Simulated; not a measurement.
RbAu:

```xyz
2
Lattice="4.0980 0.0000 0.0000 0.0000 4.0980 0.0000 0.0000 0.0000 4.0980" Properties=species:S:1:pos:R:3 pbc="T T T"
Au    0.0000    0.0000    0.0000
Rb    2.0490    2.0490    2.0490
```

Base run:

- Program: an electronic-structure code
- Functional: PBEsol
- Potentials or basis: all-electron LAPW, non-relativistic
- Cutoff: 131 eV
- Density cutoff: 524 eV
- Basis error allowed: 0.001 eV/atom
- k mesh: 7 × 7 × 7
- Occupations: fermi-dirac, width 0.05 eV
- Spin: no spin polarisation

Its results: pressure 1.9 GPa.

Question: The run is repeated on the same cell with these changes: potentials or basis from all-electron LAPW, non-relativistic to all-electron PAW datasets made for the crystal. What comes out?

Answer: Pressure -0.8 GPa.

Caveats: relativity is left out, which matters for the heavier elements (some runs).

Not every run made on this cell is shown here.

Two timed runs behind this (PBEsol band structure; inputs of 2 atoms) needed 16 s of wall time each, on one thread of Arm Neoverse N1. The hosts were shared with other jobs. The program was a development build.
